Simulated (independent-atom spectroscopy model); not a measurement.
## X-ray fluorescence of SrClF

Material: SrClF, density 3.984 g/cm³ (from a cell in the Crystallography Open Database). Calculated with the Sherman equation for a thick sample under monochromatic light: primary fluorescence only, ideal detector. Only a fixed set of main lines is modelled (Kα, Kβ; from Sc Lℓ, Lη, Lα, Lβ1-4,6,15, Lγ1-3; from Gd Mα and Mβ, which are rough), and Siegbahn partners within 80 eV are merged at their weighted mean. Lines under 1 keV or 0.3 % are left out.

Conditions: 22.163 keV photons, incidence 45°, take-off 45° from the surface.

```
energy (keV)  assignment  relative intensity  depth (μm)
      14.142    Sr Kα1,2               100.0          34
      15.832    Sr Kβ1,3                17.7          38
      16.085      Sr Kβ2                 2.3          38
```

The depth is the 1/e sampling depth of each line in this geometry.

No peak is listed for Cl, F: its lines are not excited, lie outside the range or fall under the cut.
